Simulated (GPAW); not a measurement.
**Cu2O (Cuprite): equation of state with PBEsol+D3(BJ)**

**The experiment to reproduce.**

From “Phonons, Nature of Bonding and Their Relation to Anomalous Thermal Expansion Behavior of M2O (M=Au, Ag, Cu)”, 2013, arxiv:1311.4701, for a bulk crystal of Cu2O: bulk modulus 112 GPa.

Cu2O (Cuprite):

```
Cu O
1.0
     4.26000    0.00000    0.00000
     0.00000    4.26000    0.00000
     0.00000    0.00000    4.26000
Cu O
4 2
Cartesian
  3.1950 1.0650 3.1950
  1.0650 1.0650 1.0650
  1.0650 3.1950 3.1950
  3.1950 3.1950 1.0650
  2.1300 2.1300 2.1300
  0.0000 0.0000 0.0000
```

```yaml
Program: GPAW 26.7.0
Task: equation of state
Functional: PBEsol
Dispersion: D3(BJ)
Potentials_or_basis: PAW data sets generated in the run's folder for this functional
Cutoff: 800 eV
Basis: pw
k_mesh: 5 × 5 × 5
Occupations: fermi-dirac, width 0.05 eV
Spin: no spin polarisation
Maxiter: 150
Eos_scales: "[0.94, 0.96, 0.98, 1.0, 1.02, 1.04, 1.06]"
```

| Quantity | Value |
| --- | --- |
| Equilibrium volume | 12.53 Å³/atom |
| Bulk modulus | 137 GPa |
| Pressure derivative of the bulk modulus | 4.7 |

Energy against volume, from the lowest point:
```csv
volume (Å³/atom),energy (meV/atom)
12.112,6.22
12.369,0.65
12.627,0.00
12.885,3.65
13.142,11.20
13.400,22.28
13.658,36.31
```

Wall time 2.7 min on 1 thread of AMD EPYC 9R14 (Zen 4), with other jobs on the host, peak memory 0.35 GiB.

Measured bulk modulus of Cu2O: 112 GPa (quoted in “Phonons, Nature of Bonding and Their Relation to Anomalous Thermal Expansion Behavior of M2O (M=Au, Ag, Cu)”, 2013, arxiv:1311.4701). This calculation gives 137 GPa (+22.5 %). The fit is for a static lattice scaled at fixed shape and fixed fractional positions.

Caveat: with these Cu and Au data sets, volumes or pressures lay over 1.5 % or 2 GPa off other programs in two to four cells of ten; the run has no spin polarisation.
